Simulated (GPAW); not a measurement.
# TiZn (Pm-3m) in GPAW: convergence with k mesh

Aim: find how far k mesh must go before the results for TiZn settle, at r2SCAN. This setting moves, with any that are tied to it; all else stays.

Everything below comes from runs of GPAW 26.7.0. Logs are shortened: lines on timing, memory, paths and dates and some standing lists are left out, and cuts for length are marked. The log counts tension as positive stress, the text compression.

## 1. The structure

It takes space group Pm-3m (No. 221, cubic). Conventional cell: a = 3.124 Å, b = 3.124 Å, c = 3.124 Å, α = 90.00°, β = 90.00°, γ = 90.00°. Zn (site symmetry m-3m) has 8 Ti at 2.71 Å as nearest neighbours. Ti (site symmetry m-3m) is surrounded by 8 Zn at 2.71 Å.

The cell comes from a database or a generator and needn't be the stable form of this composition.

## 2. With k mesh 2 × 2 × 2

The input, run.py:

```python
from ase import Atoms
from ase.dft.bandgap import bandgap
from ase.io import write
from ase.units import GPa
from gpaw import GPAW, PW

atoms = Atoms(['Zn', 'Ti'],
              cell=[[3.12374757, 0.0, 0.0],
                    [0.0, 3.12374757, 0.0],
                    [0.0, 0.0, 3.12374757]],
              scaled_positions=[[0.0, 0.0, 0.0],
                                [0.5, 0.5, 0.5]],
              pbc=True)

calc = GPAW(mode=PW(600),
            xc='MGGA_X_R2SCAN+MGGA_C_R2SCAN',
            kpts={'size': (2, 2, 2), 'gamma': True},
            occupations={'name': 'fermi-dirac', 'width': 0.05},
            nbands=23,
            convergence={'density': 1e-05, 'energy': 1e-05},
            maxiter=100,
            txt='gpaw.txt')
atoms.calc = calc
energy = atoms.get_potential_energy()
forces = atoms.get_forces()
stress = atoms.get_stress()
calc.write('gs.gpw')
write('result.traj', atoms)
print(f'Energy: {energy:.6f} eV')
print('Forces (eV/A):')
print(forces.round(4))
print('Stress (GPa):', (stress / GPa).round(3))
print('Fermi level:', round(calc.get_fermi_level(), 4), 'eV')
print(f'Gap: {bandgap(calc)[0]:.4f} eV, direct: {bandgap(calc, direct=True)[0]:.4f} eV')
```

Potentials or basis: GPAW PAW data sets (gpaw-data 1.2.1), pw.

Started as:

```
$ OMP_NUM_THREADS=1 python run.py
```

gpaw.txt:

```text
__  _  _
 | _ |_)|_||  |
 |__||  | ||/\| - 26.7.0

Input parameters:
  mode=PW(ecut=600.0),
  convergence={'density': 1e-05, 'energy': 1e-05},
  kpts=MonkhorstPack(size=(2, 2, 2), gamma=True),
  maxiter=100,
  nbands=23,
  occupations=Occupations(name='fermi-dirac', width=0.05),
  xc=XC(name='MGGA_X_R2SCAN+MGGA_C_R2SCAN')

Diagonalizing LCAO Hamiltonian
Converting LCAO to pw mode
   .-------.
  /|       |
 * |       |
 | |  Ti   |
 | .-------.
 |/       /
 Zn------*

Atoms  # Å, Bohr magnetons
|   | symbol |        x |        y |        z |    initial magnetic moments |
|---|--------|----------|----------|----------|-----------------------------|
| 0 |     Zn | 0.000000 | 0.000000 | 0.000000 | ( 0.0000,  0.0000,  0.0000) |
| 1 |     Ti | 1.561874 | 1.561874 | 1.561874 | ( 0.0000,  0.0000,  0.0000) |

Unit cell  # Å
| periodic |        x |        y |        z |  lengths |    angles |
|----------|----------|----------|----------|----------|-----------|
|      yes | 3.123748 | 0.000000 | 0.000000 | 3.123748 | 90.000000 |
|      yes | 0.000000 | 3.123748 | 0.000000 | 3.123748 | 90.000000 |
|      yes | 0.000000 | 0.000000 | 3.123748 | 3.123748 | 90.000000 |

Number of symmetries: 48
Symmetry operations  # r_c * U_cc + t_c -> r_c
|    | kind |            matrix            |
|----|------|------------------------------|
|  0 |  E   |  1, 0, 0,  0, 1, 0,  0, 0, 1 |
|  1 |  σ   |  1, 0, 0,  0, 1, 0,  0, 0,-1 |
|  2 |  σ   |  1, 0, 0,  0, 0, 1,  0, 1, 0 |
|  3 |  C4  |  1, 0, 0,  0, 0, 1,  0,-1, 0 |
|  4 |  C4  |  1, 0, 0,  0, 0,-1,  0, 1, 0 |
|  5 |  σ   |  1, 0, 0,  0, 0,-1,  0,-1, 0 |
|  6 |  σ   |  1, 0, 0,  0,-1, 0,  0, 0, 1 |
|  7 |  C2  |  1, 0, 0,  0,-1, 0,  0, 0,-1 |
|  8 |  σ   |  0, 1, 0,  1, 0, 0,  0, 0, 1 |
|  9 |  C2  |  0, 1, 0,  1, 0, 0,  0, 0,-1 |
| 10 |  C3  |  0, 1, 0,  0, 0, 1,  1, 0, 0 |
| 11 |  S6  |  0, 1, 0,  0, 0, 1, -1, 0, 0 |
| 12 |  S6  |  0, 1, 0,  0, 0,-1,  1, 0, 0 |
| 13 |  C3  |  0, 1, 0,  0, 0,-1, -1, 0, 0 |
| 14 |  C4  |  0, 1, 0, -1, 0, 0,  0, 0, 1 |
| 15 |  S4  |  0, 1, 0, -1, 0, 0,  0, 0,-1 |
[... 146 lines left out ...]
  ecut: 4800.0  # eV

xc functional:
  name: MGGA_X_R2SCAN+MGGA_C_R2SCAN with 2 nearest neighbor stencil

convergence criteria:
- Maximum integral of absolute [dens]ity change: 1e-05 electrons / valence electron
- Maximum [total energy] change in last 3 cyles: 1e-05 eV / valence electron
- Maximum integral of absolute [eigenst]ate change: 4e-08 eV^2 / valence electron
maximum number of iterations: 100

SCF iterations
|iter     | |      energy | eigst |  dens |
|---------|-|-------------|-------|-------|
|iter:   1| |  -24.560225 | +0.31 |       |
|iter:   2| |  -19.978612 | -1.32 | -1.18 |
|iter:   3| |  -19.740443 | -1.38 | -1.23 |
|iter:   4| |  -19.692375 | -2.01 | -1.53 |
|iter:   5| |  -19.722451 | -1.93 | -1.79 |
|iter:   6| |  -19.674530 | -2.18 | -1.79 |
|iter:   7| |  -19.677572 | -3.99 | -2.64 |
|iter:   8| |  -19.676886 | -5.54 | -2.91 |
|iter:   9| |  -19.676997 | -5.51 | -3.46 |
|iter:  10| |  -19.676862c| -6.45 | -3.66 |
|iter:  11| |  -19.676887c| -7.99c| -4.50 |
|iter:  12| |  -19.676882c| -8.53c| -4.98 |
|iter:  13| |  -19.676885c| -8.07c| -5.26c|

Converged in 13 steps
Energy contributions relative to reference atoms: (reference = -72085.340935)

Energy contributions:
  Kinetic:           8.878724
  Coulomb:          -7.052847
  Zero:             -0.168779
  External:          0.000000
  Xc:              -21.320120
  Entropy:          -0.027727
  Spinorbit:         0.000000
  ----------------------------
  Free energy:     -19.690749
  Extrapolated:    -19.676885

dipole moment: (-6.064915, -6.064915, -6.064915)  # |e|*Ang

Fermi level: 7.303
Eigenvalues  # (at kpt = [0.000, 0.000, 0.000])
| band index |      eig [eV] | occ [0-2] |
|------------|---------------|-----------|
|          0 |       -52.030 |     2.000 |
|        ... |               |           |
|          4 |        -0.956 |     2.000 |
|          5 |         0.367 |     2.000 |
|          6 |         0.367 |     2.000 |
|          7 |         0.934 |     2.000 |
|          8 |         0.934 |     2.000 |
|          9 |         0.934 |     2.000 |
[... 8 lines left out ...]
|         18 |        20.726 |     0.000 |
|         19 |        20.726 |     0.000 |
|        ... |               |           |
|         22 |        28.675 |     0.000 |

Gap: 0.285 eV
Transition (v -> c):
  (s=0, k=2, n=11, [0.50, 0.50, 0.00]) -> (s=0, k=2, n=12, [0.50, 0.50, 0.00])
No difference between direct/indirect transitions

Forces  # eV/Ang
|       x |       y |       z |
|---------|---------|---------|
| 0.00000 | 0.00000 | 0.00000 |  # Zn   0
| 0.00000 | 0.00000 | 0.00000 |  # Ti   1

Stress tensor  # eV/Ang^3
|        x |        y |        z |
|----------|----------|----------|
| 0.002161 | 0.000000 | 0.000000 |
| 0.000000 | 0.002161 | 0.000000 |
| 0.000000 | 0.000000 | 0.002161 |

# Writing to gs.gpw (mode='')
```

Wall time 10 s (1 thread of Arm Neoverse V1, shared host); peak memory 0.28 GiB.

What came out:

| Property | Result |
| --- | --- |
| Free energy | -19.6907 eV |
| Pressure | -0.3 GPa |
| Band gap on the k mesh | 0.28 eV, direct |

## 3. With k mesh 3 × 3 × 3

run.py: that of step 2 with these lines changed.

```diff
@@ -16,3 +16,3 @@
             xc='MGGA_X_R2SCAN+MGGA_C_R2SCAN',
-            kpts={'size': (2, 2, 2), 'gamma': True},
+            kpts={'size': (3, 3, 3), 'gamma': True},
             occupations={'name': 'fermi-dirac', 'width': 0.05},
```

Potentials or basis: GPAW PAW data sets (gpaw-data 1.2.1), pw.

Started as:

```
$ OMP_NUM_THREADS=1 python run.py
```

Run time: 9.5 s. Hardware: 1 thread of Arm Neoverse V1, shared host; peak memory 0.28 GiB.

Results:

```yaml
Free_energy: -19.8265 eV
Pressure: -1.0 GPa
Band_gap_on_the_k_mesh: 0.93 eV, indirect (least direct gap 1.17 eV)
```

## 4. With k mesh 4 × 4 × 4

run.py: that of step 3 with these lines changed.

```diff
@@ -16,3 +16,3 @@
             xc='MGGA_X_R2SCAN+MGGA_C_R2SCAN',
-            kpts={'size': (3, 3, 3), 'gamma': True},
+            kpts={'size': (4, 4, 4), 'gamma': True},
             occupations={'name': 'fermi-dirac', 'width': 0.05},
```

Started as:

```
$ OMP_NUM_THREADS=1 python run.py
```

Wall time 19 s (1 thread of Arm Neoverse V1, shared host); peak memory 0.28 GiB.

What came out:

| Item | Value |
| --- | --- |
| Free energy | -19.6287 eV |
| Pressure | 0.3 GPa |
| Band gap on the k mesh | none (metal or under the smearing width) |

## 5. With k mesh 5 × 5 × 5

run.py: that of step 4 with these lines changed.

```diff
@@ -16,3 +16,3 @@
             xc='MGGA_X_R2SCAN+MGGA_C_R2SCAN',
-            kpts={'size': (4, 4, 4), 'gamma': True},
+            kpts={'size': (5, 5, 5), 'gamma': True},
             occupations={'name': 'fermi-dirac', 'width': 0.05},
```

Started as:

```
$ OMP_NUM_THREADS=1 python run.py
```

Wall time 18 s (1 thread of Arm Neoverse V1, shared host); peak memory 0.28 GiB.

It converged, with:

```yaml
Free_energy: -19.7196 eV
Pressure: -0.3 GPa
Band_gap_on_the_k_mesh: 0.54 eV, indirect (least direct gap 0.72 eV)
```

## 6. With k mesh 7 × 7 × 7

run.py: that of step 5 with these lines changed.

```diff
@@ -16,3 +16,3 @@
             xc='MGGA_X_R2SCAN+MGGA_C_R2SCAN',
-            kpts={'size': (5, 5, 5), 'gamma': True},
+            kpts={'size': (7, 7, 7), 'gamma': True},
             occupations={'name': 'fermi-dirac', 'width': 0.05},
```

Potentials or basis: GPAW PAW data sets (gpaw-data 1.2.1), pw.

Started as:

```
$ OMP_NUM_THREADS=1 python run.py
```

Run time: 33 s. Hardware: 1 thread of Arm Neoverse V1, shared host; peak memory 0.28 GiB.

Results (log left out):

* Free energy: -19.7206 eV
* Pressure: -0.2 GPa
* Band gap on the k mesh: 0.31 eV, indirect (least direct gap 0.46 eV)

## 7. With k mesh 8 × 8 × 8

run.py: that of step 6 with these lines changed.

```diff
@@ -16,3 +16,3 @@
             xc='MGGA_X_R2SCAN+MGGA_C_R2SCAN',
-            kpts={'size': (7, 7, 7), 'gamma': True},
+            kpts={'size': (8, 8, 8), 'gamma': True},
             occupations={'name': 'fermi-dirac', 'width': 0.05},
```

Started as:

```
$ OMP_NUM_THREADS=1 python run.py
```

Wall time 55 s (1 thread of Arm Neoverse V1, shared host); peak memory 0.29 GiB.

The run converged. Its results:

* Free energy: -19.7157 eV
* Pressure: -0.2 GPa
* Band gap on the k mesh: none (metal or under the smearing width)

## 8. With k mesh 9 × 9 × 9

run.py: that of step 7 with these lines changed.

```diff
@@ -16,3 +16,3 @@
             xc='MGGA_X_R2SCAN+MGGA_C_R2SCAN',
-            kpts={'size': (8, 8, 8), 'gamma': True},
+            kpts={'size': (9, 9, 9), 'gamma': True},
             occupations={'name': 'fermi-dirac', 'width': 0.05},
```

Started as:

```
$ OMP_NUM_THREADS=1 python run.py
```

Wall time 55 s (1 thread of Arm Neoverse V1, shared host); peak memory 0.29 GiB.

The run converged. Its results:

* Free energy: -19.7151 eV
* Pressure: -0.2 GPa
* Band gap on the k mesh: 0.18 eV, indirect (least direct gap 0.37 eV)

## 9. With k mesh 11 × 11 × 11

run.py: that of step 8 with these lines changed.

```diff
@@ -16,3 +16,3 @@
             xc='MGGA_X_R2SCAN+MGGA_C_R2SCAN',
-            kpts={'size': (9, 9, 9), 'gamma': True},
+            kpts={'size': (11, 11, 11), 'gamma': True},
             occupations={'name': 'fermi-dirac', 'width': 0.05},
```

Potentials or basis: GPAW PAW data sets (gpaw-data 1.2.1), pw.

Started as:

```
$ OMP_NUM_THREADS=1 python run.py
```

It took 86 s on 1 thread of Arm Neoverse V1, shared host; peak memory 0.3 GiB.

It converged, with:

```yaml
Free_energy: -19.7160 eV
Pressure: -0.2 GPa
Band_gap_on_the_k_mesh: 0.10 eV, indirect (least direct gap 0.34 eV)
```

## 10. Summary

```
      k mesh  energy less the tightest run, at zero smearing (meV/atom)  pressure (GPa)  gap on the mesh (eV)  SCF cycles  CPU time (s)  peak memory (GiB)
   2 × 2 × 2                                                      18.37           -0.35                 0.285          13            10               0.28
   3 × 3 × 3                                                     -56.43           -1.04                 0.926          12           9.5               0.28
   4 × 4 × 4                                                      47.74            0.30                 0.000          12            19               0.28
   5 × 5 × 5                                                      -2.77           -0.33                 0.541          12            18               0.28
   7 × 7 × 7                                                      -2.84           -0.25                 0.310          12            33               0.28
   8 × 8 × 8                                                       0.18           -0.20                 0.000          12            55               0.29
   9 × 9 × 9                                                       0.36           -0.22                 0.182          12            55               0.29
11 × 11 × 11                                                       0.00           -0.21                 0.098          12            86                0.3
```

Against the tightest run, the energy stays within 1 meV/atom from 8 × 8 × 8 on; the pressure stays within 0.1 GPa from 7 × 7 × 7 on. Not settled before the last step: the gap on the mesh (to 0.01 eV). Meshes of other sizes hit other points, so gaps and Fermi surfaces needn't settle smoothly. The tightest run that finished is the yardstick and may itself not be fully converged.

Caveats: the PAW data sets were made with another functional, which shifts forces and pressure a little; an odd mesh through Γ misses points on the zone boundary, where band edges often lie.
